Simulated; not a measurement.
# SrGa2H2: what symmetry allows forces and stress to be

```xyz
5
Lattice="4.3546 0.0000 0.0000 -2.1773 3.7712 0.0000 0.0000 0.0000 4.7282" Properties=species:S:1:pos:R:3 pbc="T T T"
Sr    0.0000    0.0000    0.0000
Ga    0.0000    2.5141    2.1766
Ga    2.1773    1.2571    2.5516
H     0.0000    2.5141    0.4638
H     2.1773    1.2571    4.2645
```

All numbers below come from DFT PBEsol, scalar-relativistic, plane waves, PAW.

Settings: cutoff 420 eV, Γ-centred mesh 9×9×8 on the computed 5-atom cell, Gaussian smearing of 0.10 eV; no spin polarisation.

This distorted cell has space group P-3m1, with 12 operations.

Task: Without a calculation: in which directions can each atom feel a force?

Result: A force must be left unchanged by every operation that keeps its atom in place, so it lies in the space that those operations leave fixed. Atoms that the group maps onto each other feel forces of one size.
```csv
atom,site symmetry,operations at the site,equivalent to atom,allowed force (Cartesian)
Sr1,-3m.,12,1,none
Ga2,3m.,6,2,"along (0.00, 0.00, 1.00)"
Ga3,3m.,6,2,"along (0.00, 0.00, 1.00)"
H4,3m.,6,4,"along (0.00, 0.00, 1.00)"
H5,3m.,6,4,"along (0.00, 0.00, 1.00)"
```

That leaves 2 independent force components of 15. A relaxation in this cell that keeps the symmetry moves the atoms in these directions alone.

Task: And the stress tensor?

Result: It must be invariant under the point group, which leaves 2 independent components: yz, xz, xy vanish; xx = yy.

Task: Do the computed values obey this?

Result: Yes. Forces (eV/Å):
```
Sr1  0.000  0.000  0.000
Ga2  0.000  0.000  0.080
Ga3  0.000  0.000 -0.080
H4   0.000  0.000  0.146
H5   0.000  0.000 -0.146
```

Stress (GPa, compression positive, xx yy zz yz xz xy): -0.60 -0.60 -3.10 0.00 0.00 0.00. The program imposes the same operations on density, forces and stress, so this confirms the analysis and is no independent test of the calculation.

The PBEsol single point behind this (5 atoms in its input) needed 8.3 s (wall time) on one thread (processor not recorded). The program was a development build.
